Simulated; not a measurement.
A run on TiAl$_{2}$ that went wrong

The input below was meant for crystalline TiAl$_{2}$, with PBE, plane waves and PAW.

```yaml
crystal:
  lattice:
    - [1.97955, -6.0472, 0.0]
    - [1.97955, 6.0472, 0.0]
    - [0.0, 0.0, 4.0315]
  atoms:
    - { symbol: Ti, position: [0.6402220074, 0.3504307192, -0.0046125861] }
    - { symbol: Ti, position: [0.4000301168, 0.7078087143, -0.055613894] }
    - { symbol: Al, position: [-0.0013734884, 0.0171322485, -0.0036138203] }
    - { symbol: Al, position: [0.7532650919, 0.121112459, 0.5109833159] }
    - { symbol: Al, position: [0.2100219324, 0.8488041382, 0.4984910581] }
    - { symbol: Al, position: [0.445320523, 0.4707708193, 0.4756947096] }
basis:
  ecutwfc: 420
kpoints:
  mp_grid: { grid: [6, 6, 6] }
hamiltonian:
  xc: pbe
scf:
  occupations: { method: gaussian, width: 0.1 }
output:
  forces: true
  stress: true
  eigenvalues: true
relax:
  adjacent_minimum: "off"
  f_tol: 0.005
  max_steps: 1
  cell: { stress_tol: 0.05 }
```

Command:

```bash
dft run input.yaml --threads 1 --pin off --max-ram 2560MiB --backend cpu --events-out ev --progress --plain --runs-dir out
```

From the log (HF is the Harris–Foulkes energy, dr2 the density residual in eV):

```text
Pseudopotential: Ti, paw, valence charge 12, recommended cutoff 420 eV (normal)
Pseudopotential: Al, paw, valence charge 3, recommended cutoff 420 eV (normal)
Crystal: 6 atoms, lattice volume = 96.520 Å³
Basis set: ecut = 420 eV, 1899 PW (Γ), exchange–correlation on 90×90×54 points (8 copies of the dense FFT grid, shifted against one another)
Bands: 24, of which v1, the nominal top of the filled ones, is band 18 counted from 1 (17 counted from 0)
Symmetry: 1 space group operations
Space group: P1 (ITA 1), of the structure as read, at distance tolerance 4.6e-5 Å
k-points: 112 of 216 (time reversal used)
Initial density: superposition of atomic densities, corrected by the library's trained network
SCF iter   1: HF=-7150.362542 eV  Δρ=3.15e-3  dr2=7.56e-3
SCF iter   2: HF=-7150.361932 eV  Δρ=1.70e-3  dr2=2.13e-3
SCF iter   3: HF=-7150.361894 eV  Δρ=2.96e-4  dr2=1.04e-4
SCF iter   4: HF=-7150.361883 eV  Δρ=8.94e-5  dr2=8.34e-6
   ...
SCF iter   7: HF=-7150.361871 eV  Δρ=1.25e-6  dr2=1.90e-9
SCF iter   8: HF=-7150.361871 eV  Δρ=2.51e-7  dr2=7.91e-11
SCF iter   9: F=-7150.361871 eV  HF=-7150.361871 eV  Δρ=7.15e-8  dr2=4.08e-12
SCF 1 converged in 9 iterations: F = -7150.361871 eV  dr2 = 4.08e-12
relax step   1: F+E_penalty+E_count = -7150.36187065 eV  Δ(F+E_penalty+E_count) = +0.000e0 eV  max|allowed force component| = 4.069e0 eV/Å  Δτ_max = 0.0000 Å  P = +5.859 GPa  Ω = 96.520 Å³  (9 SCF iters, accepted)
Step failed. What follows is not a result of the run: it is the report of the last solve that finished, which converged after 9 SCF iterations.
Free energy (F): -7150.361871 eV
E sigma→0 (E₀):  -7150.353479 eV
Entropy (-TS):   -0.016783 eV (-2.797 meV/atom)
Fermi energy:    10.005674 eV
--- Forces (eV/Å), atoms counted from 1 ---
  atom   1  Ti     0.56884078    -0.35193985    -0.43413336
  atom   2  Ti    -3.36558562     0.77935123     3.16885253
  atom   3  Al     0.03373197    -0.60964088    -0.40566427
  atom   4  Al     4.06861069    -1.14923722    -1.91180955
  atom   5  Al    -2.15428105     2.10141903    -0.48508603
  atom   6  Al     0.84868349    -0.76995268     0.06784391
--- Stress (GPa, compression-positive) ---
        6.924989      -4.872387      -2.935980
       -4.872387       5.829649      -0.510131
       -2.935980      -0.510131       4.821911
  P = ⅓ Tr σ = 5.8588 GPa (58.588 kbar)
```

Problem. Which fault does the input hold?
A. Plain mixing at a large step in a long cell
B. Too few SCF iterations allowed
C. No empty bands beside a smearing
D. A relaxation cut at too few steps
E. A functional's name that the program doesn't know

Solution. D. Forces or stress still stood over their tolerances at the last step allowed. The cure is more steps.

Mended input, as a difference:

```diff
 relax:
-  max_steps: 1
+  max_steps: 100
```

With the mended input the run converges and gives no gap, a largest force of 0.002 eV/Å.

The mended run took 5.5 min on 1 thread of Intel(R) Xeon(R) Processor @ 2.50GHz (Skylake/Cascade Lake), on a shared host, peak memory 0.53 GiB.